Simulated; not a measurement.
The cell is Ti2FeNiSb2 (R3m) from a database of computed structures; cell and atoms were relaxed with r2SCAN. It is trigonal, R3m (No. 160); conventional cell a = 4.176 Å, c = 20.228 Å, 16.97 Å³ an atom. Around Ti lie 3 Fe at 2.55 Å and 1 Ni at 2.62 Å and 6 Sb at 2.88–2.96 Å; around Ti lie 1 Fe at 2.39 Å and 3 Ni at 2.57 Å and 6 Sb at 2.92–3.01 Å; around Fe lie 4 Ti at 2.39–2.55 Å and 4 Sb at 2.52–2.56 Å; around Ni lie 4 Sb at 2.55–2.57 Å and 4 Ti at 2.57–2.62 Å; around Sb lie 1 Fe at 2.56 Å and 3 Ni at 2.57 Å and 6 Ti at 2.96–3.01 Å; around Sb lie 3 Fe at 2.52 Å and 1 Ni at 2.55 Å and 6 Ti at 2.88–2.92 Å.

```
Ti Fe Ni Sb
1.0
     2.08801    1.20551    6.74277
    -2.08801    1.20551    6.74277
     0.00000   -2.41102    6.74277
Ti Fe Ni Sb
2 1 1 2
Direct
  0.62826 0.62826 0.62826
  0.12098 0.12098 0.12098
  0.00284 0.00284 0.00284
  0.49890 0.49890 0.49890
  0.87632 0.87632 0.87632
  0.37272 0.37272 0.37272
```

3 runs of the program on this cell differ in the functional (and in the settings that go with it). Levels are in eV from each run's valence top; v1 is the last filled band, c1 the first empty one.

Run A, mean stress -2.7 GPa (compression positive):
```tsv
point	v5	v3	v1	c1	c2	c3
Γ	-0.33	-0.10	0.00	2.31	2.32	2.32
T	-1.39	-0.48	-0.21	2.20	2.20	2.40
H₂	-1.52	-0.92	-0.32	1.63	2.08	2.36
L	-1.41	-1.09	-0.36	1.66	2.17	2.19
S₀	-1.55	-0.90	-0.32	1.66	2.07	2.37
F	-1.70	-1.13	-0.02	1.67	1.88	2.29
```

Run B, mean stress +1.8 GPa (compression positive):
```tsv
point	v5	v3	v1	c1	c2	c3
Γ	-0.30	-0.19	-0.09	1.83	1.83	1.89
T	-1.14	-0.52	-0.17	1.74	1.74	1.91
H₂	-1.25	-0.71	-0.30	1.30	1.64	1.83
L	-1.19	-0.85	-0.26	1.31	1.60	1.76
S₀	-1.28	-0.69	-0.31	1.32	1.63	1.83
F	-1.41	-0.86	0.00	1.30	1.35	1.75
```

Run C, mean stress +15.9 GPa (compression positive):
```tsv
point	v5	v3	v1	c1	c2	c3
Γ	-2.15	-0.35	0.00	6.70	6.93	6.93
T	-3.26	-1.79	-0.62	6.13	6.13	7.18
H₂	-4.00	-3.27	-2.78	4.93	6.37	7.00
L	-4.22	-3.32	-2.50	5.09	7.27	7.46
S₀	-4.05	-3.24	-2.80	4.96	6.59	6.78
F	-3.90	-3.24	-2.21	4.08	7.24	7.38
```

Q: Match the runs to HSE06, DDH-PBE0, Hartree-Fock.

A: A is HSE06, B is DDH-PBE0, C is Hartree-Fock. In order of the gap: DDH-PBE0 1.18, HSE06 1.51, Hartree-Fock 4.08 eV.

(Simulation; spin polarisation is off.)

No spin-orbit coupling is included; it can move band edges with weight on the heavy atoms by tenths of an eV.

The stress of a hybrid is loosely converged in these runs.

Timing: 7 timed runs behind this (inputs of 6 atoms) needed 18 s to 3.8 min of wall time each (median 2.3 min), on 4 threads of Arm Neoverse V1. For example: PBE band structure, 18 s; PBE relaxation, 25 s; r2SCAN relaxation, 1.7 min; HSE06 single point, 2.8 min. Launch command: `dft run input.yaml --threads 4 --pin off --max-ram 5529MiB --backend cpu --events-out ev --progress --plain --runs-dir out`. The times give a sense of scale, and aren't a controlled comparison. The hosts were shared, and the program was a development build.
